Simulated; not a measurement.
Space group Pm-3m (No. 221). a = 3.998 Å, b = 3.998 Å, c = 3.998 Å, α = 90.00°, β = 90.00°, γ = 90.00°
| atom | site | symmetry | x | y | z |
| --- | --- | --- | --- | --- | --- |
| Rb | 1a | m-3m | 0.0000 | 0.0000 | 0.0000 |
| Cl | 1b | m-3m | 0.5000 | 0.5000 | 0.5000 |

Equation of state of this RbCl structure (not necessarily the ground state), with shape and atoms relaxed at each volume where symmetry leaves them free. Computed with an electronic-structure code, DFT PBE, scalar-relativistic, plane waves, PAW.

Cutoff 420 eV; k points 6×6×6 on the computed 2-atom cell (Γ-centred); Gaussian smearing, width 0.02 eV; no spin polarisation.

| V (Å³/atom) | E − E(largest V) (meV/atom) | P (GPa) | gap on mesh (eV) |
| --- | --- | --- | --- |
| 28.128 | 18.88 | 2.97 | 5.36 |
| 29.087 | 4.01 | 2.03 | 5.19 |
| 30.046 | -5.72 | 1.25 | 5.04 |
| 31.005 | -11.15 | 0.59 | 4.90 |
| 31.964 | -12.99 | 0.04 | 4.77 |
| 32.922 | -11.83 | -0.42 | 4.64 |
| 33.881 | -8.14 | -0.80 | 4.53 |
| 35.160 | 0.00 | -1.22 | 4.40 |

Problem. Fit a third-order Birch–Murnaghan equation to E(V).

Solution. V0 = 32.04 Å³/atom, B0 = 17 GPa, B0' = 4.9.

This CsCl-type form isn't the usual stable structure of the compound.

Wall times with 2 atoms in the input, where recorded: PBE single point (7 runs), 1.1 to 1.4 s each; PBE cell relaxation, 5.1 s. They ran on one thread of Arm Neoverse V1. The times give a sense of scale, and aren't a controlled comparison. The hosts were shared with other jobs. The program was a development build.
